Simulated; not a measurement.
**SiC (Moissanite 3C) under changes of volume**

One of the cells (10.346 Å³/atom); the others are scaled copies at fixed shape and fractional positions:

```xyz
2
Lattice="0.0000 2.1790 2.1790 2.1790 0.0000 2.1790 2.1790 2.1790 0.0000" Properties=species:S:1:pos:R:3 pbc="T T T"
Si    0.0000    0.0000    0.0000
C     3.2685    3.2685    3.2685
```

| Quantity | Value |
| --- | --- |
| Program | unnamed code |
| Functional | PBE |
| Potentials or basis | NC |
| Cutoff | 1116 eV (not typed: the program's choice for these potentials) |
| k mesh | 10 × 10 × 10 |
| Occupations | fermi-dirac, width 0.05 eV |
| Spin | no spin polarisation |

```tsv
volume (Å³/atom)	energy over the lowest point (meV/atom)	pressure (GPa)	gap on the mesh (eV)
9.725	43.80	19.1	1.29
9.932	22.90	13.4	1.31
10.139	9.06	8.2	1.33
10.346	?	?	?
10.553	0.00	-0.9	1.37
10.760	3.66	-4.7	1.38
10.967	12.11	-8.3	1.40
```

Question: What does the run at 10.346 Å³/atom give?

Answer: Energy over the lowest point 1.62 meV/atom; pressure 3.4 GPa; gap on the mesh 1.35 eV.

Worked out: A Birch-Murnaghan fit of order 3 (a polynomial in V^(-2/3)) to the other rows has its minimum at 10.51 Å³/atom with B0 = V·E''(V) = 211 GPa and B' = 3.9. It gives 1.62 meV/atom at 10.346 Å³/atom, against the run's 1.62, and -dE/dV = 3.4 GPa, against 3.4. A straight line through the other rows of the gap, of slope 0.91 eV per unit of ln V, gives 1.35 eV, against the run's 1.35.

Energies are extrapolated to zero smearing.

A mesh can miss the band edges.

Cost: 7 timed runs behind this (PBE single point; inputs of 2 atoms) needed 1.4 to 2 s of wall time each (median 1.7 s), on 2 threads of Intel Xeon at 2.6 GHz (Ice Lake). Launch command: `dft run input.yaml --threads 2 --pin off --max-ram 5120MiB --backend cpu --events-out ev --progress --plain --runs-dir out`. The hosts were shared with other jobs. The program was a development build.
